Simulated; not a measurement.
Clean, relaxed (111) surface of InP, space group Fm-3m (No. 225) (top face towards +c; atoms held fixed, by place in the list: 1, 2, 3):

```xyz
6
Lattice="3.8602 0.0000 0.0000 -1.9301 3.3430 0.0000 0.0000 0.0000 24.8796" Properties=species:S:1:pos:R:3 pbc="T T T"
P     0.0000    2.2287    8.5000
In    1.9301    1.1143   10.0759
P     0.0000    0.0000   11.6518
In    0.0000    2.2287   13.2224
P     1.9301    1.1143   14.8096
In    0.0000    0.0000   16.2685
```

Level of theory: DFT PBEsol, scalar-relativistic, plane waves, PAW. Cutoff 420 eV; k points 9×9×1 on the computed 6-atom cell (Γ-centred); Gaussian smearing, width 0.10 eV; no spin polarisation. The cell repeats along c with a dipole correction in the vacuum.

N$_{2}$ is adsorbed on the top face, one adsorbate per 12.9 Å², and relaxed from 3 starting sites (fractions of a and b). E_ads counts from the clean slab and the free adsorbate (spin-polarised where it has unpaired electrons); negative means bound. Heights count from the highest slab atom after relaxation. With the adsorbate the cell is lengthened along c to keep the vacuum.

```
                            start ends at E_ads (eV) height (Å)
         top (In) at (0.00, 0.00) not bound        0.00        4.54
hollow (In-In-In) at (0.33, 0.67) not bound       -0.01        3.22
   bridge (In-In) at (0.50, 0.00) not bound       -0.02        3.43
```

It doesn't bind at this level of theory (ends above -0.1 eV count as unbound; no dispersion correction).

Each end is the local minimum or symmetric point that its start leads to. The slab is only 7.9 Å thick, so the energies aren't converged with thickness.

The reference crystal is the rock-salt form of InP, which isn't its usual structure.

Wall times, where recorded: PBEsol cell relaxation (2 atoms), 14 s on 2 threads; PBEsol relaxation (5 runs, 2 to 8 atoms), 28 s to 10 min each on 1 to 2 threads. They ran on Arm Neoverse N1 or Arm Neoverse V1 (where recorded). Launch command of the longest: `dft run input.yaml --threads 2 --pin off --max-ram 5120MiB --backend cpu --events-out ev --progress --plain --runs-dir out`. The times give a sense of scale, and aren't a controlled comparison. Some hosts were shared, and the program was a development build.
